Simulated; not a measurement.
## A point defect in GaSe

These are results of DFT PBEsol, scalar-relativistic, plane waves, PAW, not measurements. Run with 420 eV cutoff, 2×2×2 k-mesh, Gaussian smearing of 0.01 eV, collinear spin.

Host crystal, relaxed:

```
CELL_PARAMETERS angstrom
1.87345 1.08164 8.16846
-1.87345 1.08164 8.16846
0.00000 -2.16328 8.16846
ATOMIC_POSITIONS crystal
Ga 0.95020 0.95020 0.95020
Ga 0.04945 0.04945 0.04945
Se 0.23572 0.23572 0.23572
Se 0.43062 0.43062 0.43062
```

Supercell of 48 atoms, rows in host cell vectors: -3 3 0; -1 2 -2; -3 0 2. Atoms relax at the host's cell, keeping the symmetry that the supercell leaves at the site. The cell is small, so energies carry finite-size errors of tenths of an eV. The host's Kohn–Sham gap is 1.03 eV. Atoms are taken from and returned to the elements' standard states.

The starting moments were lost, and the run ended without a moment.

The defect is an interstitial at (0.833, 0.833, 0.833) of the host cell.

| charge | E_f at the valence band top (eV) | moment (μB) | largest move (Å) | atoms near the site |
| --- | --- | --- | --- | --- |
| 0 | 1.57 | 0.00 | 0.22 | 3 Se at 2.80 Å, 2 Se at 2.85 Å, 1 Se at 2.87 Å, 1 Ga at 3.14 Å |

Q: Which element is it? Judge by the nearest distance in charge 0 and covalent radii.
A. Ga
B. C
C. F
D. N
E. Cs

A: A. The nearest neighbour is Se at 2.80 Å, and the summed covalent radii with Se are 1.96 Å for C, 3.64 Å for Cs, 1.77 Å for F, 2.42 Å for Ga, 1.91 Å for N, so Ga fits best. Bonds can miss such sums by a tenth of an ångström or more.

Cost: 2 runs of about 2.1 core-hours in all, on Intel Xeon Processor @ 2.50GHz (Skylake/Cascade Lake) (shared hosts).